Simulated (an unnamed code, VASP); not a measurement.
MgTe in VASP and in the unnamed code

```
Te Mg
1.0
     0.00000    2.97240    2.97240
     2.97240    0.00000    2.97240
     2.97240    2.97240    0.00000
Te Mg
1 1
Direct
  0.50000 0.50000 0.50000
  0.00000 0.00000 0.00000
```

The cell comes from a database or a generator and needn't be the stable form of this composition.

Alike in both runs: task single point; functional PBE; k mesh 8 × 8 × 8; occupations fermi-dirac, width 0.05 eV; no spin polarisation.

|  | VASP | unnamed code |
| --- | --- | --- |
| version | VASP 6.6.1 | unnamed code |
| potentials or method | VASP PAW PBE potentials, release 64 (Te, Mg) | unnamed-code PAW |
| plane-wave cutoff (eV) | 520 | 420 |
| valence electrons in the cell | 8 | 26 |

```tsv
	VASP	unnamed code	unnamed code less VASP
gap on the k mesh at the Fermi level (eV)	0.43	0.46	+0.023
least direct gap on the mesh (eV)	2.19	2.20	+0.012
pressure (GPa)	0.7	0.7	+0.06
```

The two sets of potentials don't hold the same shells in valence.

Caveats: spin-orbit coupling is left out, which moves the levels of the heavy elements. A k mesh can miss the band edges.

Time and hardware:

|  | VASP | unnamed code |
| --- | --- | --- |
| wall time | not given | 1.1 s |
| run on | 1 core | 2 threads |
| processor | AMD EPYC 9R45 (Zen 5) | AMD EPYC 7R43 (Zen 3) |
| launch command | `mpirun -np 1 vasp_std > vasp.out` | `dft run input.yaml --threads 2 --pin off --max-ram 5120MiB --backend cpu --events-out ev --progress --plain --runs-dir out` |

Each run was timed once on a host shared with other jobs, which can slow it. A run may also have computed things that aren't shown. The unnamed code was a development build.
